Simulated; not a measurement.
The system is TiTe2.

```
CELL_PARAMETERS angstrom
3.77700 0.00000 0.00000
-1.88850 3.27098 0.00000
0.00000 0.00000 6.49800
ATOMIC_POSITIONS crystal
Te 0.33333 0.66667 0.73720
Te 0.66667 0.33333 0.26280
Ti 0.00000 0.00000 0.00000
```

| Property | Result |
| --- | --- |
| Program | unnamed code |
| Task | relaxation of cell and atoms |
| Functional | BLYP |
| Potentials or basis | built-in PAW |
| Cutoff | 420 eV (not typed: the program's choice for these potentials) |
| k mesh | 8 × 8 × 4 |
| Occupations | fermi-dirac, width 0.05 eV |
| Spin | no spin polarisation |

At the start: volume 26.76 Å³/atom.

How do energy, volume and symmetry change on relaxing?

It ends after 23 steps and the volume is 44.01 Å³/atom (+64.5 %); space group P-3m1 (No. 164, to 0.05 Å).

Step by step:
| step | energy change (eV) | largest force (eV/Å) | volume (Å³) |
| --- | --- | --- | --- |
| 1 | 0.0000 | 0.0383 | 80.28 |
| 2 | -0.1692 | 0.0668 | 92.17 |
| 3 | -0.1877 | 0.0114 | 93.76 |
| 4 | -0.2010 | 0.0655 | 96.78 |
| 5 | -0.2023 | 0.0188 | 98.96 |
| 6 | -0.2029 | 0.0056 | 98.37 |
| 7 | -0.2163 | 0.0041 | 98.37 |
| 8 | -0.2234 | 0.0119 | 100.93 |
| 9 | -0.2308 | 0.0259 | 104.98 |
| 10 | -0.2337 | 0.0008 | 109.04 |
| 11 | -0.2336 | 0.0015 | 110.08 |
| 12 | -0.2389 | 0.0015 | 110.08 |
| 13 | -0.2413 | 0.0043 | 112.64 |
| 14 | -0.2438 | 0.0402 | 116.93 |
| 15 | -0.2439 | 0.0829 | 121.16 |
| 16 | -0.2447 | 0.0081 | 121.39 |
| 17 | -0.2481 | 0.0082 | 121.39 |
| 18 | -0.2490 | 0.0002 | 123.51 |
| 19 | -0.2499 | 0.0133 | 126.67 |
| 20 | -0.2503 | 0.0248 | 130.87 |
| 21 | -0.2501 | 0.0069 | 132.59 |
| 22 | -0.2502 | 0.0051 | 132.04 |
| 23 | -0.2525 | 0.0051 | 132.04 |

Final structure:
```yaml
crystal:
  lattice:
    - [3.91215, 0.00000, 0.00000]
    - [-1.95608, 3.38802, 0.00000]
    - [0.00000, 0.00000, 9.96187]
  atoms:
    - { symbol: Te, position: [0.33333, 0.66667, 0.82895] }
    - { symbol: Te, position: [0.66667, 0.33333, 0.17105] }
    - { symbol: Ti, position: [0.00000, 0.00000, 0.00000] }
```

Caveat: the volume moved by over 15 %; the plane-wave basis is chosen anew once the cell has moved, so the energies of steps on either side of that aren't comparable; this functional lacks dispersion, which binds the layers, so the pressure and a relaxed spacing across them are unreliable, and here the layers came unbound; the PAW data sets come from PBE, with cores solved anew for the run's functional, which leaves a small shift of forces and pressure.

Cost: the BLYP cell relaxation behind this (3 atoms in its input) took 55 s of wall time on 2 threads of Intel Xeon Platinum 8488C (Sapphire Rapids), with a peak memory of 0.54 GiB. The command was `dft run input.yaml --threads 2 --pin off --max-ram 5632MiB --backend cpu --events-out ev --progress --plain --runs-dir out`. The host was shared, so the time is rough. The program was a development build.
